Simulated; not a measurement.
Relax this structure to zero stress and force, keeping its symmetry:

```yaml
crystal:
  lattice:
    - [3.66227, 0.00000, 0.00000]
    - [-1.83113, 3.17162, 0.00000]
    - [0.00000, 0.00000, 5.93394]
  atoms:
    - { symbol: Hf, position: [0.66667, 0.33333, 0.98717] }
    - { symbol: Se, position: [0.00000, 0.00000, 0.26238] }
    - { symbol: S, position: [0.33333, 0.66667, 0.75045] }
```

The calculation used DFT PBE+D3(BJ), scalar-relativistic, plane waves, PAW.

Plane waves to 420 eV, a k mesh through Γ of 12×12×6 on the computed 3-atom cell and Gaussian smearing (0.02 eV); no spin polarisation.

Task: What does it relax to?

Result: The volume falls by 0.01 Å³/atom to 22.96 Å³/atom, and the energy changes by under 0.1 meV/atom. Final structure:
Space group P3m1 (No. 156). a = 3.661 Å, b = 3.661 Å, c = 5.934 Å, α = 90.00°, β = 90.00°, γ = 120.00°
```
atom site symmetry x y z
  Hf    1c       3m.  0.6667  0.3333  0.9872
  Se    1a       3m.  0.0000  0.0000  0.2625
   S    1b       3m.  0.3333  0.6667  0.7503
```

Course of the relaxation (steps run on the plane waves of an earlier cell, and the basis is chosen afresh near the end, so energy and pressure can step there; trial steps that raised the energy were taken back; energies are free energies):

| step | largest force component (eV/Å) | P (GPa) | V (Å³/atom) |
| --- | --- | --- | --- |
| 1 | 0.007 | -0.01 | 22.97 |
| 2 | 0.025 | -0.02 | 22.93 |
| 3 | 0.001 | 0.00 | 22.96 |
| 4 | 0.001 | 0.00 | 22.96 |

Spin–orbit coupling is left out, which can shift energies with elements as heavy as these.

Run time: a run of the PBE+D3(BJ) cell relaxation behind this (3 atoms in its input) took 13 s of wall time on 4 threads of Arm Neoverse V1, with a peak memory of 0.49 GiB. Command: `dft run input.yaml --threads 4 --pin off --max-ram 9216MiB --backend cpu --events-out ev --progress --plain --runs-dir out`. The host was shared, so the time is rough. The program was a development build.
